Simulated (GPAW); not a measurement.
# AlAs (F-43m) in GPAW: notebook, part 3 of 3

GPAW 26.7.0. Earlier steps stand in the parts before.

### 5 Band structure, BP86, spin-orbit coupling, no magnetisation

Input file run.py:

```python
import numpy as np
from ase.dft.bandgap import bandgap
from ase.io import read, write
from ase.units import GPa
from gpaw import GPAW, PW, setup_paths
from gpaw.spinorbit import soc_eigenstates

setup_paths.insert(0, '.')

atoms = read('POSCAR')

calc = GPAW(mode=PW(600),
            xc='GGA_X_B88+GGA_C_P86',
            kpts={'size': (8, 8, 8), 'gamma': True},
            occupations={'name': 'fermi-dirac', 'width': 0.05},
            nbands=11,
            convergence={'density': 1e-05, 'energy': 1e-05},
            maxiter=150,
            txt='gpaw.txt')
atoms.calc = calc
energy = atoms.get_potential_energy()
forces = atoms.get_forces()
stress = atoms.get_stress()
calc.write('gs.gpw')
write('result.traj', atoms)
print(f'Energy: {energy:.6f} eV')
print('Forces (eV/A):')
print(forces.round(4))
print('Stress (GPa):', (stress / GPa).round(3))
print('Fermi level:', round(calc.get_fermi_level(), 4), 'eV')
print(f'Gap: {bandgap(calc)[0]:.4f} eV, direct: {bandgap(calc, direct=True)[0]:.4f} eV')

path = atoms.cell.bandpath('GXWKGLUWLK,UX', npoints=60, eps=1e-4)
bs_calc = calc.fixed_density(kpts=path, symmetry='off', nbands=21,
                             convergence={'bands': 'CBM+6.0', 'eigenstates': 1e-6}, txt='bands.txt')
bs = bs_calc.band_structure()
bs.write('bs.json')
print(f'Gap on the path: {bandgap(bs_calc)[0]:.4f} eV')

soc = soc_eigenstates(bs_calc, theta=0, phi=0)
np.savetxt('soc_bands.dat', soc.eigenvalues(), fmt='%.4f')
mesh = soc_eigenstates('gs.gpw', theta=0, phi=0)
np.savetxt('soc_mesh.dat', mesh.eigenvalues(), fmt='%.4f')
print('Fermi level with spin-orbit coupling:', round(mesh.fermi_level, 4), 'eV')
```

Input file POSCAR:

```
AlAs
1.0
    0.0000000000      2.8304000000      2.8304000000
    2.8304000000      0.0000000000      2.8304000000
    2.8304000000      2.8304000000      0.0000000000
As Al
1 1
Direct
    0.7500000000      0.7500000000      0.7500000000
    0.0000000000      0.0000000000      0.0000000000
```

Potentials or basis: PAW data sets generated in the run's folder for this functional, pw.

On the command line:

```console
gpaw-setup -f GGA_X_B88+GGA_C_P86 Al As
OMP_NUM_THREADS=1 python run.py
```

gpaw.txt:

```text
__  _  _
 | _ |_)|_||  |
 |__||  | ||/\| - 26.7.0

Input parameters:
  mode=PW(ecut=600.0),
  convergence={'density': 1e-05, 'energy': 1e-05},
  kpts=MonkhorstPack(size=(8, 8, 8), gamma=True),
  maxiter=150,
  nbands=11,
  occupations=Occupations(name='fermi-dirac', width=0.05),
  xc=XC(name='GGA_X_B88+GGA_C_P86')

Diagonalizing LCAO Hamiltonian
Converting LCAO to pw mode

                    As

       Al

Atoms  # Å, Bohr magnetons
|   | symbol |        x |        y |        z |    initial magnetic moments |
|---|--------|----------|----------|----------|-----------------------------|
| 0 |     As | 4.245600 | 4.245600 | 4.245600 | ( 0.0000,  0.0000,  0.0000) |
| 1 |     Al | 0.000000 | 0.000000 | 0.000000 | ( 0.0000,  0.0000,  0.0000) |

Unit cell  # Å
| periodic |        x |        y |        z |  lengths |    angles |
|----------|----------|----------|----------|----------|-----------|
|      yes | 0.000000 | 2.830400 | 2.830400 | 4.002790 | 60.000000 |
[... 180 lines left out ...]
  Coulomb:         -18.573931
  Zero:             -0.006867
  External:          0.000000
  Xc:              -11.367092
  Entropy:          -0.000000
  Spinorbit:         0.000000
  ----------------------------
  Free energy:      -9.056691
  Extrapolated:     -9.056691

dipole moment: (-6.430149, -6.430149, -6.430149)  # |e|*Ang

Fermi level: 4.997
Eigenvalues  # (at kpt = [0.000, 0.000, 0.000])
| band index |      eig [eV] | occ [0-2] |
|------------|---------------|-----------|
|          0 |        -7.630 |     2.000 |
|          1 |         4.233 |     2.000 |
|          2 |         4.233 |     2.000 |
|          3 |         4.233 |     2.000 |
|          4 |         6.302 |     0.000 |
|          5 |         8.573 |     0.000 |
|          6 |         8.573 |     0.000 |
|          7 |         8.573 |     0.000 |
|          8 |        13.191 |     0.000 |
|          9 |        13.332 |     0.000 |
|         10 |        13.332 |     0.000 |

Gap: 1.511 eV
Transition (v -> c):
  (s=0, k=0, n=3, [0.00, 0.00, 0.00]) -> (s=0, k=24, n=4, [0.50, 0.50, 0.00])
Direct/indirect transitions are different
Direct gap: 2.069 eV
Transition at: (s=0, k=0, n=3, [0.00, 0.00, 0.00])

Forces  # eV/Ang
|        x |       y |        z |
|----------|---------|----------|
|  0.00000 | 0.00000 |  0.00000 |  # As   0
| -0.00000 | 0.00000 | -0.00000 |  # Al   1

Stress tensor  # eV/Ang^3
|         x |         y |         z |
|-----------|-----------|-----------|
| -0.019551 |  0.000000 |  0.000000 |
|  0.000000 | -0.019551 |  0.000000 |
|  0.000000 |  0.000000 | -0.019551 |

# Writing to gs.gpw (mode='')
```

stdout:

```text
Energy: -9.056691 eV
Forces (eV/A):
[[ 0.  0.  0.]
 [-0.  0. -0.]]
Stress (GPa): [-3.132 -3.132 -3.132  0.     0.     0.   ]
Fermi level: 4.9973 eV
Gap: 1.5106 eV, direct: 2.0686 eV
Gap on the path: 1.5106 eV
Fermi level with spin-orbit coupling: 5.0346 eV
```

bands.txt:

```text
Diagonalizing LCAO Hamiltonian
Converting LCAO to pw mode
convergence criteria:
- Maximum integral of absolute [eigenst]ate change: 1e-06 eV^2 / valence electron
maximum number of iterations: 150

SCF iterations
|iter     | |      energy | eigst |  dens |
|---------|-|-------------|-------|-------|
[... 65 lines left out ...]
         [0.42857143, 0.42857143, 0.64285714],
         [0.41071429, 0.41071429, 0.67857143],
         [0.39285714, 0.39285714, 0.71428571],
         [0.375     , 0.375     , 0.75      ],
         [0.625     , 0.25      , 0.625     ],
         [0.59375   , 0.1875    , 0.59375   ],
         [0.5625    , 0.125     , 0.5625    ],
         [0.53125   , 0.0625    , 0.53125   ],
         [0.5       , 0.        , 0.5       ]])),
  maxiter=150,
  nbands=21,
  occupations=Occupations(name='fermi-dirac', width=0.05),
  symmetry=Symmetry(point_group=False, time_reversal=False),
  xc=XC(name='GGA_X_B88+GGA_C_P86')
```

Results:

```
Free energy             : -9.0567 eV
Pressure                : 3.1 GPa
Band gap on the k mesh  : 1.41 eV, indirect (least direct gap 1.97 eV)
Band gap along the path : 1.41 eV, indirect (least direct gap 1.97 eV)
```

Levels at the corners of the path, in eV from the valence-band top:
| point | band 5 | band 6 | band 7 | band 8 | band 9 | band 10 | band 11 | band 12 |
| --- | --- | --- | --- | --- | --- | --- | --- | --- |
| Γ | 0.00 | 0.00 | 0.00 | 0.00 | 1.97 | 1.97 | 4.21 | 4.21 |
| X | -2.32 | -2.32 | -2.19 | -2.19 | 1.41 | 1.41 | 2.23 | 2.23 |
| W | -3.33 | -3.19 | -2.89 | -2.88 | 4.28 | 4.28 | 5.51 | 5.62 |
| K | -3.53 | -3.44 | -1.89 | -1.88 | 2.19 | 2.20 | 4.89 | 4.94 |
| Γ | 0.00 | 0.00 | 0.00 | 0.00 | 1.97 | 1.97 | 4.21 | 4.21 |
| L | -1.01 | -1.01 | -0.83 | -0.83 | 2.07 | 2.07 | 4.63 | 4.63 |
| U | -3.53 | -3.44 | -1.89 | -1.88 | 2.19 | 2.20 | 4.89 | 4.94 |
| W | -3.33 | -3.19 | -2.89 | -2.88 | 4.28 | 4.28 | 5.51 | 5.62 |
| L | -1.01 | -1.01 | -0.83 | -0.83 | 2.07 | 2.07 | 4.63 | 4.63 |
| K | -3.53 | -3.44 | -1.89 | -1.88 | 2.19 | 2.20 | 4.89 | 4.94 |
| U | -3.53 | -3.44 | -1.89 | -1.88 | 2.19 | 2.20 | 4.89 | 4.94 |
| X | -2.32 | -2.32 | -2.19 | -2.19 | 1.41 | 1.41 | 2.23 | 2.23 |

Caveat: spin-orbit coupling was added after a scalar SCF, so levels and gaps hold it while energy, forces, pressure and moments don't; this program's spin-orbit splittings come out too wide for heavy elements.

### 6 Summary

| level | potentials or basis | spin | k mesh | spin axis theta (degrees) | spin axis phi (degrees) | eigensolver | mesh quality | gap on the mesh (eV) | pressure (GPa) |
| --- | --- | --- | --- | --- | --- | --- | --- | --- | --- |
| LDA | the program's PAW data sets (release 1.2.1) made for this functional, pw | non-collinear, zero start, SOC | 4 × 4 × 4 | - | - | - | coarse | 1.20 | - |
| PBEint | PAW data sets generated in the run's folder for this functional, pw | SOC, no magnetisation | 8 × 8 × 8 | 0 | 0 | - | not flagged | 1.23 | 1.6 |
| revTPSS | GPAW PAW data sets (gpaw-data 1.2.1), pw | SOC, no magnetisation | 8 × 8 × 8 | 0 | 0 | davidson | not flagged | 1.32 | 1.3 |
| BP86 | PAW data sets generated in the run's folder for this functional, pw | SOC, no magnetisation | 8 × 8 × 8 | 0 | 0 | - | not flagged | 1.41 | 3.1 |

Alike in all rows: task band structure; cell as given; cutoff (eV) 600; smearing fermi-dirac 0.05 eV.

Caveats: some runs use coarse meshes; this program's spin-orbit splittings come out too wide for heavy elements; spin-orbit coupling was added after a scalar SCF, so levels and gaps hold it while energy, forces, pressure and moments don't (some runs); the PAW data sets were made with another functional, which shifts forces and pressure a little (some runs).

Total energies depend on the potentials used, so only differences within one code and one set of settings carry meaning.
